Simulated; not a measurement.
**SrTe: all-electron results**

```
Sr Te
1.0
     4.08792    0.00000    0.00000
     0.00000    4.08792    0.00000
     0.00000    0.00000    4.08792
Sr Te
1 1
Direct
  0.00000 0.00000 0.00000
  0.50000 0.50000 0.50000
```

Atom numbers follow the list: Sr1, Te2.

The cell is the one relaxed in the Materials Project (mp-10653), not relaxed further here; entries there can be hypothetical.

No spin–orbit coupling, which matters for the heavy atoms here.

Methods: DFT, r2SCAN, all-electron LAPW, scalar-relativistic; DFT, r2SCAN, PAW with the program's default frozen-core files, scalar-relativistic.

For LAPW: a Γ-centred 6×6×6 k mesh, Fermi–Dirac smearing of 0.01 eV, basis error target 0.5 meV/atom, no spin polarisation. PAW takes a cutoff of 500 eV at this cell (files made with PBE, cores remade for this functional). The runs share mesh, smearing and spin set-up. Values come from LAPW unless marked.

```yaml
Band_gap: 0.92 eV, direct at M (0.5, 0.5, 0)
Volume_per_atom: 34.16 Å³
```

(1) Predict this quantity. Bader charges (from the PAW run).

(2) Predict this quantity. Löwdin charges (with 0.27 e of the cell spilling out of the atomic basis, so their sizes and signs hang on that basis).

(3) Predict this quantity. Pressure at this cell.

Answers

(1) Sr1 +1.48, Te2 -1.48 e.

(2) Sr1 1.57, Te2 -1.30 e.

(3) -2.6 kbar.

Run times: of two timed runs behind this (inputs of 2 atoms), the shorter needed 12 s of wall time and the longer 14 s, on one thread (processor not recorded). The program was a development build.
